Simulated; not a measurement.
A run of the program is set up as follows.

input.yaml

```yaml
crystal:
  lattice:
    - [0.0, 2.790765, 2.790765]
    - [2.790765, 0.0, 2.790765]
    - [2.790765, 2.790765, 0.0]
  atoms:
    - { symbol: Hg, position: [0.0, 0.0, 0.0] }
    - { symbol: S, position: [0.5, 0.5, 0.5] }
hamiltonian:
  xc: pbe
  pseudopotentials: { kind: paw }
kpoints:
  mp_grid: { grid: [6, 6, 6] }
scf:
  occupations: { method: fermi_dirac, width: 0.05 }
output:
  forces: true
  stress: true
elastic:
  mode: relaxed_ion
  stencil: two_point
```

Potentials or basis: built-in PAW.

Run with:

```sh
$ dft run input.yaml --threads 2 --pin off --max-ram 5632MiB --backend cpu --events-out ev --progress --plain --runs-dir out
```

Question: Predict the elastic constants C11, C12, C44.

Answer: 49, 72, 21 GPa.

Question: What does it give for the Voigt bulk modulus?

Answer: 64 GPa.

Question: Estimate the band gap on the k mesh.

Answer: None (metal or under the smearing width).

Elastic tensor in Voigt notation (GPa, in the Cartesian axes of the cell as first typed):
```
49 72 72  0  0  0
72 49 72  0  0  0
72 72 49  0  0  0
 0  0  0 21  0  0
 0  0  0  0 21  0
 0  0  0  0  0 21
```

Caveat: the elastic tensor has a negative eigenvalue, so either the cell is unstable as it stands or the mesh is too thin. The run has no spin-orbit coupling, so splittings on Hg are missing.

The PBE elastic-constant run behind this (2 atoms in its input) took 4.4 s on 2 threads of Arm Neoverse V1, with a peak memory of 0.33 GiB. The host was shared with other jobs. The program was a development build.
